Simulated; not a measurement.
**CuI: the effect of functional**

The system is CuI.

```
CELL_PARAMETERS angstrom
4.06274 0.00000 0.00000
0.00000 4.06274 0.00000
0.00000 0.00000 6.50749
ATOMIC_POSITIONS crystal
I 0.00000 0.50000 0.74303
I 0.50000 0.00000 0.25697
Cu 0.00000 0.00000 0.00000
Cu 0.50000 0.50000 0.00000
```

Measurements of this composition are mostly on another form, of space group No. 216.

The cell isn't the ideal one: volume scaled by 0.98.

Alike in all runs:

- Program: an electronic-structure code
- Task: single point
- Potentials or basis: all-electron LAPW, scalar-relativistic
- Basis error allowed: 0.002 eV/atom
- k mesh: 7 × 7 × 4
- Occupations: fermi-dirac, width 0.05 eV
- Spin: no spin polarisation

```tsv
functional	cutoff	gap on the mesh (eV)	pressure (GPa)	largest force (eV/Å)
LDA	260 eV (chosen from the basis error)	1.44	-2.8	0.32
PBEsol	260 eV (chosen from the basis error)	1.53	-0.8	0.06
r2SCAN	259 eV (chosen from the basis error)	?	?	?
```

Q: What does the run with functional r2SCAN give?

A: gap on the mesh 2.13 eV; pressure 1.2 GPa; largest force 0.17 eV/Å.

Caveats: spin-orbit coupling is left out, which moves the levels of the heavy elements; this functional lacks dispersion, which binds the layers, so the pressure and a relaxed spacing across them are unreliable (some runs).

Wall-clock times with 4 atoms in the input: LDA single point, 12 s; PBEsol single point, 13 s; r2SCAN single point, 13 s. They ran on 2 threads of Intel Xeon 6975P-C (Granite Rapids). The times give a sense of scale, and aren't a controlled comparison. The hosts were shared, and the program was a development build.
